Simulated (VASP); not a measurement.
Runs of VASP 6.6.1 on YHg. It takes space group Pm-3m (No. 221, cubic). Conventional cell: a = 3.666 Å, b = 3.666 Å, c = 3.666 Å, α = 90.00°, β = 90.00°, γ = 90.00°. Around Y (site symmetry m-3m) lie 8 Hg at 3.17 Å. Hg (site symmetry m-3m) is surrounded by 8 Y at 3.17 Å. 

| task | cell | cutoff (eV) | smearing | gap on the mesh (eV) | pressure (GPa) | relaxed volume (Å³/atom) |
| --- | --- | --- | --- | --- | --- | --- |
| relaxation of cell and atoms | relaxed from: cell and atoms relaxed tightly for response | 600 | fermi-dirac 0.15 eV | none | 0.0 | (a) |
| single point | cell and atoms relaxed tightly for response | 520 | fermi-dirac 0.15 eV | none | 0.0 | - |
| single point | Pm-3m, 24.63 Å³/atom | 520 | gaussian 0.1 eV | none | 0.0 | - |
| relaxation of cell and atoms | relaxed | 600 | gaussian 0.1 eV | none | 0.0 | 24.64 |

Alike in all rows: level PBEsol; potentials or basis VASP PAW PBE potentials, release 64 (Y_sv, Hg); no spin polarisation; k mesh 12 × 12 × 12.

Problem. Estimate the missing entries.

Solution. (a) 24.62.

Caveats: the PAW data sets were made with another functional, which shifts forces and pressure a little.

A k mesh can miss the band edges, and the runs leave out spin-orbit coupling on Hg, Y.

A gap of «none» marks a metal or a gap under the smearing width.

Wall-clock times with 2 atoms in the input: PBEsol single point (2 runs), 30 to 34 s each; PBEsol cell relaxation (2 runs), 1.8 to 2.5 min each. They ran on one MPI rank of AMD EPYC 9R45 (Zen 5). Launch command: `mpirun -np 1 vasp_std > vasp.out`. The times give a sense of scale, and aren't a controlled comparison. The hosts were shared with other jobs.
